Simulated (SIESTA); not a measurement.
Runs of SIESTA 5.4.2 on ZrO2. Symmetry: P2_1/c, No. 14, monoclinic system. The conventional cell has a = 5.149 Å, b = 5.202 Å, c = 5.323 Å, α = 90.00°, β = 99.16°, γ = 90.00°. Around Zr (site symmetry 1) lie 7 O at 2.05 to 2.27 Å. O (site symmetry 1) has 3 Zr at 2.05 to 2.16 Å as nearest neighbours. O (site symmetry 1) is surrounded by 4 Zr at 2.15 to 2.27 Å. 

```tsv
task	potentials or basis	cell	k mesh	energy shift	gap on the mesh (eV)	pressure (GPa)	V0 of scaled cells (Å³/atom)	B0 (GPa)	largest force (eV/Å)
single point	PseudoDojo 0.4 standard (PBE files), DZP (energy shift 0.003 Ry; two zetas on semicore shells)	atoms moved at random, drawn with an rms of 0.05 Å	5 × 5 × 5	0.003 Ry	3.63	11.5	-	-	1.67
equation of state	PseudoDojo 0.4 standard (PBE files), DZ (energy shift 0.003 Ry; two zetas on semicore shells)	as given	4 × 4 × 4	0.003 Ry	-	-	(a)	219	-
equation of state	SG15 1.2 (PBE files) or PseudoDojo by element, DZP (energy shift 0.003 Ry; two zetas on semicore shells)	as given	4 × 4 × 4	0.003 Ry	-	-	12.27	215	-
single point	PseudoDojo 0.4 standard (PBE files), DZP (energy shift 0.003 Ry; two zetas on semicore shells)	as given	5 × 5 × 5	0.003 Ry	3.48	10.5	-	-	0.35
equation of state	PseudoDojo 0.4 standard (PBE files), DZP (energy shift 0.01 Ry)	as given	4 × 4 × 4	0.01 Ry	-	-	(b)	231	-
```

Alike in all rows: level PBE; no spin polarisation; smearing fermi-dirac 0.05 eV; grid cutoff 800 Ry.

Problem. Estimate the missing entries.

Solution. (a) 12.26; (b) 12.10.

Caveats: the basis of atomic orbitals isn't converged, which shifts pressures, moduli and gaps; the cell was scaled at fixed shape and fractional positions, which overstates the stiffness of a crystal with free parameters, most of all of layers and chains (some runs); an odd mesh through Γ misses points on the zone boundary, where band edges often lie (some runs); the basis has no polarisation orbitals (some runs); semicore shells carry a single zeta, which can move pressures by several GPa and volumes by a few percent (some runs).

A k mesh can miss the band edges, and the runs leave out spin-orbit coupling on Zr.

Wall-clock times with 12 atoms in the input: PBE single point (2 runs), 3.2 to 3.4 min each; PBE equation of state (3 runs), 10 to 34 min each. They ran on one thread of various Arm Neoverse and Intel Xeon processors. The times give a sense of scale, and aren't a controlled comparison. The hosts were shared, so the times are rough.
